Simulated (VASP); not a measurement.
Input of a VASP 6.6.1 run:

Contents of INCAR:

```
PREC = Accurate
ENCUT = 520
EDIFF = 1E-7
ISMEAR = -1
SIGMA = 0.05
LREAL = F
LASPH = T
NELM = 100
ALGO = Normal
ISIF = 2
LWAVE = F
LCHARG = F
GGA = PE
NBANDS = 36
```

File KPOINTS:

```
Automatic mesh
0
Gamma
  9 6 6
```

Contents of POSCAR:

```
GaHO2
1.0
    2.9646530700      0.0000000000      0.0000000000
    0.0000000000      4.3335555800      0.0000000000
    0.0000000000      0.0000000000      4.9000694500
Ga O H
2 4 2
Direct
   -0.0044630000      0.7810090000     -0.0001460000
    0.4928490000      0.2175890000      0.5005420000
    0.4948100000     -0.0073040000      0.8453860000
    0.0034850000      0.9874550000      0.3498400000
    0.5097010000      0.4915990000      0.1421840000
    0.0211980000      0.5035690000      0.6242440000
    0.0063110000      0.6965380000      0.5245190000
    0.4943870000      0.3049580000      0.0178620000
```

Potentials or basis: VASP PAW PBE potentials, release 64 (Ga_d, O, H).

The run is started by

```console
$ cat potpaw_PBE.64/Ga_d/POTCAR potpaw_PBE.64/O/POTCAR potpaw_PBE.64/H/POTCAR > POTCAR
$ mpirun -np 1 vasp_std > vasp.out
```

Question: Predict the largest force.

Answer: 2.962 eV/Å.

Question: Predict the band gap on the k mesh.

Answer: 3.51 eV, indirect (least direct gap 3.52 eV).

Question: What does it give for the pressure?

Answer: 12.0 GPa.

Forces on the atoms (eV/Å):
```
Ga   0.112 -0.861  0.379
Ga   0.618  0.407 -0.341
O    0.119  0.810 -0.204
O   -0.350  0.099 -0.176
O   -0.183  0.071 -0.250
O   -0.489 -1.941  2.183
H    0.044  1.438 -1.484
H    0.129 -0.024 -0.107
```

Caveat: an odd mesh through Γ misses points on the zone boundary, where band edges often lie.

Timing: the PBE single point behind this (8 atoms in its input) took 2.3 min (wall time) on one MPI rank of Intel Xeon 6975P-C (Granite Rapids). The host was shared with other jobs, which can slow a run.
